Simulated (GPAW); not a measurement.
# InAs (F-43m) in GPAW: notebook, part 2 of 2

GPAW 26.7.0. The steps go on from the part before.

## Step 4: Equation of state, RPBE+D3(BJ)

run.py reads:

```python
import spglib
from ase import Atoms
from ase.calculators.mixing import SumCalculator
from ase.eos import EquationOfState
from ase.io import Trajectory, read
from ase.units import GPa
from dftd3.ase import DFTD3
from gpaw import GPAW, PW

atoms = read('InAs.cif')
cell, positions, numbers = spglib.find_primitive(
    (atoms.cell[:], atoms.get_scaled_positions(), atoms.numbers), symprec=1e-4)
atoms = Atoms(numbers, cell=cell, scaled_positions=positions, pbc=True)

traj = Trajectory('eos.traj', 'w')
volumes, energies = [], []
for x in [0.94, 0.96, 0.98, 1.0, 1.02, 1.04, 1.06]:
    a = atoms.copy()
    a.set_cell(atoms.cell * x**(1 / 3), scale_atoms=True)
    calc = GPAW(mode=PW(600),
                xc='RPBE',
                kpts={'size': (6, 6, 6), 'gamma': True},
                occupations={'name': 'fermi-dirac', 'width': 0.05},
                nbands=18,
                convergence={'density': 1e-05, 'energy': 1e-05},
                maxiter=150,
                txt=f'eos-{x:.2f}.txt')
    a.calc = SumCalculator([calc, DFTD3(method='rpbe', damping='d3bj')])
    energies.append(a.get_potential_energy())
    volumes.append(a.get_volume())
    p = -a.get_stress()[:3].mean() / GPa
    calc.write(f'eos-{x:.2f}.gpw')
    traj.write(a)
    print(f'{x:.2f} {volumes[-1]:10.4f} A^3 {energies[-1]:14.6f} eV {p:9.3f} GPa', flush=True)

v0, e0, B = EquationOfState(volumes, energies, eos='birchmurnaghan').fit()
print(f'V0 = {v0:.4f} A^3, E0 = {e0:.6f} eV, B0 = {B / GPa:.2f} GPa')
```

InAs.cif reads:

```cif
data_InAs
_cell_length_a 6.03600000
_cell_length_b 6.03600000
_cell_length_c 6.03600000
_cell_angle_alpha 90.00000000
_cell_angle_beta 90.00000000
_cell_angle_gamma 90.00000000
_space_group_name_H-M_alt 'F-43m'
_space_group_name_Hall 'F -4 2 3'
_space_group_IT_number 216
loop_
_space_group_symop_operation_xyz
'x,y,z'
'y,-x,-z'
'-x,-y,z'
'-y,x,-z'
'x,-y,-z'
'y,x,z'
'-x,y,-z'
'-y,-x,z'
'z,x,y'
'-z,y,-x'
'z,-x,-y'
'-z,-y,x'
'-z,x,-y'
'z,y,x'
'-z,-x,y'
'z,-y,-x'
'y,z,x'
'-x,-z,y'
'-y,z,-x'
'x,-z,-y'
'-y,-z,x'
'x,z,y'
'y,-z,-x'
'-x,z,-y'
'x,y+1/2,z+1/2'
'y,-x+1/2,-z+1/2'
'-x,-y+1/2,z+1/2'
'-y,x+1/2,-z+1/2'
'x,-y+1/2,-z+1/2'
'y,x+1/2,z+1/2'
'-x,y+1/2,-z+1/2'
'-y,-x+1/2,z+1/2'
'z,x+1/2,y+1/2'
'-z,y+1/2,-x+1/2'
'z,-x+1/2,-y+1/2'
'-z,-y+1/2,x+1/2'
'-z,x+1/2,-y+1/2'
'z,y+1/2,x+1/2'
'-z,-x+1/2,y+1/2'
'z,-y+1/2,-x+1/2'
'y,z+1/2,x+1/2'
'-x,-z+1/2,y+1/2'
'-y,z+1/2,-x+1/2'
'x,-z+1/2,-y+1/2'
'-y,-z+1/2,x+1/2'
'x,z+1/2,y+1/2'
'y,-z+1/2,-x+1/2'
'-x,z+1/2,-y+1/2'
'x+1/2,y,z+1/2'
'y+1/2,-x,-z+1/2'
'-x+1/2,-y,z+1/2'
'-y+1/2,x,-z+1/2'
'x+1/2,-y,-z+1/2'
'y+1/2,x,z+1/2'
'-x+1/2,y,-z+1/2'
'-y+1/2,-x,z+1/2'
'z+1/2,x,y+1/2'
'-z+1/2,y,-x+1/2'
'z+1/2,-x,-y+1/2'
'-z+1/2,-y,x+1/2'
'-z+1/2,x,-y+1/2'
'z+1/2,y,x+1/2'
'-z+1/2,-x,y+1/2'
'z+1/2,-y,-x+1/2'
'y+1/2,z,x+1/2'
'-x+1/2,-z,y+1/2'
'-y+1/2,z,-x+1/2'
'x+1/2,-z,-y+1/2'
'-y+1/2,-z,x+1/2'
'x+1/2,z,y+1/2'
'y+1/2,-z,-x+1/2'
'-x+1/2,z,-y+1/2'
'x+1/2,y+1/2,z'
'y+1/2,-x+1/2,-z'
'-x+1/2,-y+1/2,z'
'-y+1/2,x+1/2,-z'
'x+1/2,-y+1/2,-z'
'y+1/2,x+1/2,z'
'-x+1/2,y+1/2,-z'
'-y+1/2,-x+1/2,z'
'z+1/2,x+1/2,y'
'-z+1/2,y+1/2,-x'
'z+1/2,-x+1/2,-y'
'-z+1/2,-y+1/2,x'
'-z+1/2,x+1/2,-y'
'z+1/2,y+1/2,x'
'-z+1/2,-x+1/2,y'
'z+1/2,-y+1/2,-x'
'y+1/2,z+1/2,x'
'-x+1/2,-z+1/2,y'
'-y+1/2,z+1/2,-x'
'x+1/2,-z+1/2,-y'
'-y+1/2,-z+1/2,x'
'x+1/2,z+1/2,y'
'y+1/2,-z+1/2,-x'
'-x+1/2,z+1/2,-y'
loop_
_atom_site_label
_atom_site_type_symbol
_atom_site_symmetry_multiplicity
_atom_site_Wyckoff_symbol
_atom_site_fract_x
_atom_site_fract_y
_atom_site_fract_z
_atom_site_occupancy
In1 In 4 a 0.0000000000 0.0000000000 0.0000000000 1
As1 As 4 c 0.2500000000 0.2500000000 0.2500000000 1
```

Potentials or basis: the program's PAW data sets (release 1.2.1) made for this functional, pw.

Started as:

```
OMP_NUM_THREADS=1 python run.py
```

What it wrote:

```text
__  _  _
 | _ |_)|_||  |
 |__||  | ||/\| - 26.7.0

Input parameters:
  mode=PW(ecut=600.0),
  convergence={'density': 1e-05, 'energy': 1e-05},
  kpts=MonkhorstPack(size=(6, 6, 6), gamma=True),
  maxiter=150,
  nbands=18,
  occupations=Occupations(name='fermi-dirac', width=0.05),
  xc=XC(name='RPBE')

Diagonalizing LCAO Hamiltonian
Converting LCAO to pw mode

           As

       In

Atoms  # Å, Bohr magnetons
|   | symbol |        x |        y |        z |    initial magnetic moments |
|---|--------|----------|----------|----------|-----------------------------|
| 0 |     In | 0.000000 | 0.000000 | 0.000000 | ( 0.0000,  0.0000,  0.0000) |
| 1 |     As | 1.478195 | 1.478195 | 1.478195 | ( 0.0000,  0.0000,  0.0000) |

Unit cell  # Å
| periodic |        x |        y |        z |  lengths |    angles |
|----------|----------|----------|----------|----------|-----------|
|      yes | 0.000000 | 2.956391 | 2.956391 | 4.180968 | 60.000000 |
|      yes | 2.956391 | 0.000000 | 2.956391 | 4.180968 | 60.000000 |
[... 172 lines left out ...]
|iter:   8| |   -7.004670c| -7.74c| -4.41 |
|iter:   9| |   -7.004670c| -7.54c| -4.97 |
|iter:  10| |   -7.004670c| -8.62c| -5.68c|

Converged in 10 steps
Energy contributions relative to reference atoms: (reference = -221493.392691)

Energy contributions:
  Kinetic:          34.837845
  Coulomb:         -31.074250
  Zero:              0.144211
  External:          0.000000
  Xc:              -10.912307
  Entropy:          -0.000338
  Spinorbit:         0.000000
  ----------------------------
  Free energy:      -7.004839
  Extrapolated:     -7.004670

dipole moment: (-23.072407, -23.072407, -23.072407)  # |e|*Ang

Fermi level: 5.868
Eigenvalues  # (at kpt = [0.000, 0.000, 0.000])
| band index |      eig [eV] | occ [0-2] |
|------------|---------------|-----------|
|          0 |        -8.798 |     2.000 |
|          1 |        -8.798 |     2.000 |
|          2 |        -8.798 |     2.000 |
|          3 |        -8.643 |     2.000 |
|          4 |        -8.643 |     2.000 |
|          5 |        -6.582 |     2.000 |
[... 10 lines left out ...]
|         16 |        16.392 |     0.000 |
|         17 |        16.392 |     0.000 |

Gap: 0.286 eV
Transition (v -> c):
  (s=0, k=0, n=8, [0.00, 0.00, 0.00]) -> (s=0, k=0, n=9, [0.00, 0.00, 0.00])
No difference between direct/indirect transitions

Stress tensor  # eV/Ang^3
|         x |         y |         z |
|-----------|-----------|-----------|
| -0.067333 |  0.000000 |  0.000000 |
|  0.000000 | -0.067333 |  0.000000 |
|  0.000000 |  0.000000 | -0.067333 |

# Writing to eos-0.94.gpw (mode='')
```

eos-0.96.txt:

```text
SCF iterations
|iter     | |      energy | eigst |  dens |
|---------|-|-------------|-------|-------|
|iter:   1| |   -7.278869 | -0.33 |       |
|iter:   2| |   -7.233546 | -2.34 | -1.16 |
|iter:   3| |   -7.066897 | -1.87 | -1.20 |
|iter:   4| |   -7.071475 | -3.18 | -1.78 |
|iter:   5| |   -7.072307 | -3.95 | -2.27 |
[... 43 lines left out ...]
|         16 |        16.129 |     0.000 |
|         17 |        16.129 |     0.000 |

Gap: 0.178 eV
Transition (v -> c):
  (s=0, k=0, n=8, [0.00, 0.00, 0.00]) -> (s=0, k=0, n=9, [0.00, 0.00, 0.00])
No difference between direct/indirect transitions

Stress tensor  # eV/Ang^3
|         x |         y |         z |
|-----------|-----------|-----------|
| -0.055899 | -0.000000 |  0.000000 |
| -0.000000 | -0.055899 |  0.000000 |
|  0.000000 |  0.000000 | -0.055899 |

# Writing to eos-0.96.gpw (mode='')
```

Results:

```
Equilibrium volume : 25.64 Å³/atom (rough: see the caveat)
Bulk modulus       : 67 GPa (rough)
```

Energy against volume, from the lowest point:
| volume (Å³/atom) | energy (meV/atom) |
| --- | --- |
| 25.840 | 0.00 |
| 26.389 | 4.05 |
| 26.939 | 12.40 |
| 27.489 | 24.55 |
| 28.039 | 40.08 |
| 28.588 | 58.71 |
| 29.138 | 80.10 |

Caveat: the minimum lies near or beyond the end of the volumes run.

## Step 5: Band structure, PBE

run.py reads:

```python
from ase.dft.bandgap import bandgap
from ase.io import read, write
from gpaw import GPAW

atoms = read('POSCAR')

calc = GPAW(mode='fd',
            h=0.2,
            xc='PBE',
            kpts={'size': (6, 6, 6), 'gamma': True},
            occupations={'name': 'fermi-dirac', 'width': 0.05},
            nbands=18,
            convergence={'density': 1e-05, 'energy': 1e-05},
            maxiter=150,
            txt='gpaw.txt')
atoms.calc = calc
energy = atoms.get_potential_energy()
forces = atoms.get_forces()
calc.write('gs.gpw')
write('result.traj', atoms)
print(f'Energy: {energy:.6f} eV')
print('Forces (eV/A):')
print(forces.round(4))
print('Fermi level:', round(calc.get_fermi_level(), 4), 'eV')
print(f'Gap: {bandgap(calc)[0]:.4f} eV, direct: {bandgap(calc, direct=True)[0]:.4f} eV')

path = atoms.cell.bandpath('GXWKGLUWLK,UX', npoints=100, eps=1e-4)
bs_calc = calc.fixed_density(kpts=path, symmetry='off', nbands=30,
                             convergence={'bands': 'CBM+6.0', 'eigenstates': 1e-6}, txt='bands.txt')
bs = bs_calc.band_structure()
bs.write('bs.json')
print(f'Gap on the path: {bandgap(bs_calc)[0]:.4f} eV')
```

POSCAR reads:

```
InAs
1.0
    0.0000000000      3.0180000000      3.0180000000
    3.0180000000      0.0000000000      3.0180000000
    3.0180000000      3.0180000000      0.0000000000
In As
1 1
Direct
    0.0000000000      0.0000000000      0.0000000000
    0.7500000000      0.7500000000      0.7500000000
```

Potentials or basis: GPAW PAW data sets (gpaw-data 1.2.1), fd.

Started as:

```
OMP_NUM_THREADS=1 python run.py
```

Results (log left out):

```yaml
Free_energy: -8.1384 eV
Band_gap_along_the_path: none (metal or under the smearing width)
```

Levels at the corners of the path, in eV from the Fermi level:
| point | band 5 | band 6 | band 7 | band 8 | band 9 | band 10 | band 11 | band 12 | band 13 |
| --- | --- | --- | --- | --- | --- | --- | --- | --- | --- |
| Γ | -14.23 | -11.93 | -0.19 | -0.04 | -0.04 | -0.04 | 3.85 | 3.85 | 3.85 |
| X | -14.20 | -9.89 | -5.90 | -2.39 | -2.39 | 1.50 | 2.03 | 9.19 | 9.26 |
| W | -14.22 | -9.83 | -5.75 | -3.02 | -2.94 | 4.20 | 4.26 | 4.97 | 6.05 |
| K | -14.21 | -9.90 | -5.76 | -3.34 | -2.01 | 2.07 | 4.25 | 7.29 | 7.39 |
| Γ | -14.23 | -11.93 | -0.19 | -0.04 | -0.04 | -0.04 | 3.85 | 3.85 | 3.85 |
| L | -14.22 | -10.43 | -5.83 | -1.04 | -1.04 | 0.93 | 4.64 | 4.64 | 6.84 |
| U | -14.21 | -9.90 | -5.76 | -3.34 | -2.01 | 2.07 | 4.25 | 7.29 | 7.39 |
| W | -14.22 | -9.83 | -5.75 | -3.02 | -2.94 | 4.20 | 4.26 | 4.97 | 6.05 |
| L | -14.22 | -10.43 | -5.83 | -1.04 | -1.04 | 0.93 | 4.64 | 4.64 | 6.84 |
| K | -14.21 | -9.90 | -5.76 | -3.34 | -2.01 | 2.07 | 4.25 | 7.29 | 7.39 |
| U | -14.21 | -9.90 | -5.76 | -3.34 | -2.01 | 2.07 | 4.25 | 7.29 | 7.39 |
| X | -14.20 | -9.89 | -5.90 | -2.39 | -2.39 | 1.50 | 2.03 | 9.19 | 9.26 |

Caveat: the real-space grid adds noise to forces; spin-orbit coupling is left out, which moves the levels of the heavy elements; this crystal is a semiconductor, whose small gap the functional closes, so the metal is an error of the method.

## Step 6: How close it comes

Step 5. Against the measured gap of InAs, 0.418 eV (direct; 4.2 K; a printed reference work, data compilation), the calculated 0.00 eV is off by -0.42 eV. Spin-orbit coupling on As, In is left out. The value is that of PBE, without temperature or zero-point motion. Semilocal functionals fall short of measured gaps as a rule.
